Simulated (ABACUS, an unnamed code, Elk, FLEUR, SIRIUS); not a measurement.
# Nb: energy against volume and a worked fit

```yaml
crystal:
  lattice:
    - [-1.66395, 1.66395, 1.66395]
    - [1.66395, -1.66395, 1.66395]
    - [1.66395, 1.66395, -1.66395]
  atoms:
    - { symbol: Nb, position: [0.00000, 0.00000, 0.00000] }
```

The cell was scaled at fixed shape and fractions and run with SIRIUS, all-electron FP-LAPW, apw+lo standard; PBE, k mesh 11 × 11 × 11 on the cell of 1 atom, fermi-dirac occupations of 0.05 eV, no spin polarisation, no spin-orbit coupling. Energies are those that the program minimises, any entropy of the smearing included. For a metal such a mesh isn't converged to the digits shown.

```csv
V (Å³/atom),energy over the lowest row (meV/atom)
17.3224,23.86
17.6910,7.43
18.0595,0.00
18.4281,?
18.7967,9.12
19.1652,24.59
19.5338,46.24
```

Question: Fit the third-order Birch-Murnaghan form, give V0, B0 and B′, and predict the energy left open.

Answer: With y = (V0/V)^(2/3), E = E0 + (9 V0 B0/16) [(y - 1)³ B′ + (y - 1)² (6 - 4y)]. Least squares through the rows shown give V0 = 18.2050 Å³/atom, E0 = -0.64 meV, B0 = 171.2 GPa (1 eV/Å³ = 160.218 GPa) and B′ = 3.21, with a largest miss of 0.07 meV, so B0 and B′ are loose. At V = 18.4281 the form with these constants gives 0.80 meV; the run gave 1.02 meV an atom. Other set-ups at this level, from all their volumes (Å³/atom, GPa): ABACUS, PseudoDojo NC SR 0.4.1 PBE standard, plane waves: V0 18.237, B0 171.2; the unnamed code, unnamed-code PAW (earlier soft set): V0 18.209, B0 171.4; Elk, all-electron APW+lo, large basis: V0 18.213, B0 171.5; FLEUR, all-electron, FLAPW: V0 18.211, B0 171.4. Measured volume: 17.9 Å³/atom (arxiv:1906.07796), so the fit lies +1.7 % from it. Measured modulus: 169 GPa (arxiv:1910.08312), so the fit lies +1.3 % from it. The runs are for a static lattice.

The fit places the minimum just above the volume of the lowest-energy row, and the energy rises more steeply on compression than on expansion, as Pauli repulsion and the kinetic energy of the squeezed electrons outgrow the bonding. The high modulus fits a group 5 metal, whose partly filled d band has mostly bonding states occupied. The withheld energy lies above the prediction by more than the largest miss among the fitted rows, so that residual understates the predictive error. A probable cause is d states shifting through the Fermi level with volume, which a finite mesh samples unevenly.

The other set-ups give nearly the same volume and modulus, which suggests that the excess over the measured volume comes mainly from PBE, whose gradient correction tends to weaken bonding in heavier transition metals. Zero-point motion would normally expand the lattice further, so its omission can't explain that excess. An overlarge volume usually goes with too soft a lattice, yet the modulus here is slightly above the measured one; its close agreement therefore doesn't show that PBE describes the bonding equally well.

Wall times, where recorded: PBE equation of state in the unnamed code, 5.6 s on one thread. The hosts were shared with other jobs. The unnamed code was a development build.
